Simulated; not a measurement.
Crystal: O.

```xyz
2
Lattice="2.8514 -1.6624 0.0000 2.8514 1.6624 0.0000 -2.3945 0.0000 3.6471" Properties=species:S:1:pos:R:3 pbc="T T T"
O     3.5357    0.0000    3.0797
O    -0.2274    0.0000    0.5674
```

Base run:

```yaml
Program: an electronic-structure code
Functional: r2SCAN
Potentials_or_basis: all-electron LAPW, scalar-relativistic
Cutoff: 871 eV (chosen from the basis error)
Basis_error_allowed: 0.001 eV/atom
k_mesh: 10 × 10 × 7
Occupations: fermi-dirac, width 0.05 eV
Spin: no spin polarisation
```

Its results: pressure -4.8 GPa; largest force 1.057 eV/Å.

Problem. The run is repeated on the same cell with these changes: functional from r2SCAN to LDA. What comes out?

Solution. Pressure -6.2 GPa; largest force 1.295 eV/Å.

Caveats: spin is off for a triplet molecule; forces of over 1 eV/Å show positions far from the minimum, so gaps and moduli don't describe the material at rest.

Wall times with 2 atoms in the input: LDA band structure, 74 s; r2SCAN band structure, 83 s. They ran on one thread of Arm Neoverse V2. This isn't a like-for-like benchmark. The hosts were shared, so the times are rough. The program was a development build.
